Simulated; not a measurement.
**ThN: what relativity and spin–orbit coupling change**

```yaml
crystal:
  lattice:
    - [0.00000, 2.57500, 2.57500]
    - [2.57500, 0.00000, 2.57500]
    - [2.57500, 2.57500, 0.00000]
  atoms:
    - { symbol: Th, position: [0.50000, 0.50000, 0.50000] }
    - { symbol: N, position: [0.00000, 0.00000, 0.00000] }
```

Atoms are numbered in the order listed.

The cell is COD entry 1538279, as deposited and not checked against the literature; nothing was relaxed.

One fixed cell is solved with PBE by LAPW (all electrons) under different relativistic treatments. Pressure is positive in compression.

Numerical set-up: a Γ-centred 10×10×10 k mesh, Fermi–Dirac smearing of 0.03 eV, basis error target 0.5 meV/atom, no spin polarisation.

```json
{"setting": "scalar-relativistic", "P (GPa)": "2.50"}
{"setting": "non-relativistic", "P (GPa)": "?"}
{"setting": "with spin–orbit coupling", "P (GPa)": "?"}
{"setting": "scalar-relativistic, inner shells corrected to Dirac", "P (GPa)": "2.56"}
```

Q: Fill in "P (GPa)" for the row "non-relativistic".

A: 6.90.

Q: Give the missing entry: row "with spin–orbit coupling", column "P (GPa)".

A: 2.08.

Time and hardware: 4 timed runs behind this (inputs of 2 atoms) took 17 s to 3.2 min of wall time each, on one thread (processor not recorded). The program was a development build.
